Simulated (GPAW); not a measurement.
Runs of GPAW 26.7.0 on Au. Symmetry: Cmcm, No. 63, orthorhombic system. The conventional cell has a = 2.823 Å, b = 5.112 Å, c = 4.893 Å, α = 90.00°, β = 90.00°, γ = 90.00°. Au (site symmetry m2m) is surrounded by 12 Au at 2.82 to 2.97 Å. This isn't the form of Au at room conditions, which is fcc.

| task | level | cell | k mesh | optimizer | fmax | max steps | convergence | gap on the mesh (eV) | pressure (GPa) | relaxed volume (Å³/atom) | largest force (eV/Å) |
| --- | --- | --- | --- | --- | --- | --- | --- | --- | --- | --- | --- |
| relaxation of cell and atoms | PBEsol+D3(BJ) | relaxed | 8 × 8 × 4 | BFGS | 0.02 eV/Å | 60 | density=1e-05 forces=0.0001 | none | -0.1 | 16.79 | - |
| relaxation of cell and atoms | PBEsol+D3(BJ)+ATM | relaxed | 8 × 8 × 4 | BFGS | 0.02 eV/Å | 60 | density=1e-05 forces=0.0001 | none | 0.0 | 16.93 | - |
| relaxation of cell and atoms | PBEsol+D3 | relaxed | 8 × 8 × 4 | BFGS | 0.02 eV/Å | 60 | density=1e-05 forces=0.0001 | none | 0.0 | 16.88 | - |
| relaxation of cell and atoms | PBEsol | relaxed | 8 × 8 × 4 | BFGS | 0.02 eV/Å | 60 | density=1e-05 forces=0.0001 | none | 0.1 | 17.36 | - |
| single point | PBEsol | as given | 11 × 11 × 6 | - | - | - | - | none | -2.8 | - | (a) |
| single point | PBEsol | atoms moved at random, drawn with an rms of 0.05 Å | 11 × 11 × 6 | - | - | - | - | none | -2.6 | - | 0.31 |
| relaxation of cell and atoms | PBEsol+D4 | relaxed | 8 × 8 × 4 | BFGS | 0.02 eV/Å | 60 | density=1e-05 forces=0.0001 | none | 0.0 | (b) | - |

Alike in all rows: potentials or basis PAW data sets generated in the run's folder for this functional, pw; no spin polarisation; cutoff (eV) 600; smearing fermi-dirac 0.05 eV.

**Question.** Fill in the values left out.

**Answer.** (a) 0.03; (b) 17.03.

Caveats: with this Au data set, volumes or pressures lay over 1.5 % or 2 GPa off other programs in two to four cells of ten; the real-space grid changes only in steps as the cell moves (some runs); pairwise dispersion overbinds metals, which lowers pressure and volume (some runs).

A k mesh can miss the band edges, and the runs leave out spin-orbit coupling on Au.

A gap of «none» marks a metal or a gap under the smearing width.

Time and hardware: 7 timed runs behind this (inputs of 2 atoms) took 86 s to 4.9 min of wall time each (median 4.1 min), on one thread of Arm Neoverse V2 or Intel Xeon 6975P-C (Granite Rapids). Of these: PBEsol single point (2 runs), 86 s to 2.9 min each; PBEsol+D4 cell relaxation, 4 min; PBEsol+D3 cell relaxation, 4.1 min; PBEsol+D3(BJ) cell relaxation, 4.5 min; PBEsol cell relaxation, 4.9 min. The times give a sense of scale, and aren't a controlled comparison. The hosts were shared with other jobs.
